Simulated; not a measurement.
A plane-wave DFT run (scalar-relativistic PAW potentials unless the input names others): input and command.

```yaml
crystal:
  lattice:
    - [2.11, -2.11, 0.0]
    - [2.11, 0.0, -2.11]
    - [9.3060254038, 9.3060254038, 9.3060254038]
  atoms:
    - { symbol: Ta, position: [0.6666666667, 0.6666666667, 0.0755631579] }
    - { symbol: Ta, position: [0.0, 0.0, 0.831345893] }
    - { symbol: Ta, position: [0.3333333333, 0.3333333333, 0.2267197049] }
    - { symbol: Ta, position: [0.6666666667, 0.6666666667, 0.529032799] }
    - { symbol: Ta, position: [0.0, 0.0, 0.3778762519] }
    - { symbol: Ta, position: [0.3333333333, 0.3333333333, 0.680189346] }
basis:
  ecutwfc: 420
kpoints:
  mp_grid: { grid: [18, 18, 4] }
hamiltonian:
  xc: pbesol
scf:
  max_iter: 100
output:
  forces: true
  eigenvalues: true
  stress: true
```

```bash
dft run input.yaml --threads 2 --pin off --max-ram 5120MiB --backend cpu --events-out ev --progress --plain --runs-dir out
```

Task: Will this input run?

Result: The program refuses it, because of no occupation method (scf.occupations: {"method": "gaussian", "width": 0.15} → not typed). With the sound run's settings it is accepted.

Abridged log:
```
Error: YAML parse error: `scf.occupations.method` is required: fixed only where the cell keeps a band gap throughout the run, explicit beside scf.occupations.values (under evaluate: without them), else a smearing such as fermi_dirac (scf.occupations.width is optional; its entry in the input reference gives the default)
```